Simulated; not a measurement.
Runs of the program on YC2. Symmetry: I4/mmm, No. 139, tetragonal system. Conventional cell: a = 3.677 Å, b = 3.677 Å, c = 6.188 Å, α = 90.00°, β = 90.00°, γ = 90.00°. Y (site symmetry 4/mmm) has 10 C at 2.44 to 2.68 Å as nearest neighbours. Around C (site symmetry 4mm) lie 1 C at 1.30 Å.

| task | level | U | cell | cutoff (eV) | points for each segment of the path | hubbard projectors | double counting | gap on the mesh (eV) | pressure (GPa) | relaxed volume (Å³/atom) | largest force (eV/Å) |
| --- | --- | --- | --- | --- | --- | --- | --- | --- | --- | --- | --- |
| band structure | r2SCAN+U | Y d U = 1 eV | as given | 500 | 14 | ortho-atomic (the default) | fll (the default) | none | 0.5 | - | (b) |
| band structure | r2SCAN+U | Y d U = 8 eV | as given | 500 | 14 | ortho-atomic (the default) | fll (the default) | none | 9.1 | - | (a) |
| relaxation of cell and atoms | PBEsol | - | relaxed | 420 | - | - | - | none | 0.0 | 13.46 | - |
| band structure | r2SCAN | - | as given | 500 | 14 | - | - | none | (c) | - | 0.35 |
| relaxation of cell and atoms | r2SCAN+rVV10 | - | relaxed | 500 | - | - | - | none | 0.0 | 13.80 | - |
| relaxation of cell and atoms | PBEsol+D3(BJ) | - | relaxed | 420 | - | - | - | none | 0.0 | 13.14 | - |
| projected density of states | PBEsol+U | Y d U = 3 eV | as given | 420 | - | ortho-atomic (the default) | fll (the default) | none | -0.2 | - | 0.36 |
| relaxation of cell and atoms | r2SCAN+D3(BJ)+ATM | - | relaxed | 500 | - | - | - | none | 0.0 | 13.80 | - |

Alike in all rows: potentials or basis built-in PAW; no spin polarisation; k mesh 10 × 10 × 10; smearing fermi-dirac 0.05 eV.

Q: Estimate the missing entries.

A: (a) 0.02; (b) 0.28; (c) -0.6.

Caveats: the PAW data sets come from PBE, with cores solved anew for the run's functional, which leaves a small shift of forces and pressure; the plane-wave basis is chosen anew once the cell has moved, so the energies of steps on either side of that aren't comparable (some runs); U without spin polarisation on a metal has little footing (some runs); the U is typed as a test and isn't derived for this compound (some runs); pairwise dispersion overbinds metals, which lowers pressure and volume (some runs); the density of states is complete only up to the lowest level of the last band computed (some runs).

A k mesh can miss the band edges, and the runs leave out spin-orbit coupling on Y.

A gap of «none» marks a metal or a gap under the smearing width.

Not every run made on this cell is shown here.

Time and hardware: 8 timed runs behind this (inputs of 3 atoms) took 6.8 to 30 s of wall time each (median 7.4 s), on 2 threads of various Arm Neoverse and Intel Xeon processors. Of these: r2SCAN band structure, 7.1 s; PBEsol+D3(BJ) cell relaxation, 7.3 s; PBEsol cell relaxation, 7.4 s; r2SCAN+U band structure (2 runs), 7.1 to 7.8 s each. Launch command: `dft run input.yaml --threads 2 --pin off --max-ram 5632MiB --backend cpu --events-out ev --progress --plain --runs-dir out`. Each time covers all that its run computed. The hosts were shared with other jobs. The program was a development build.
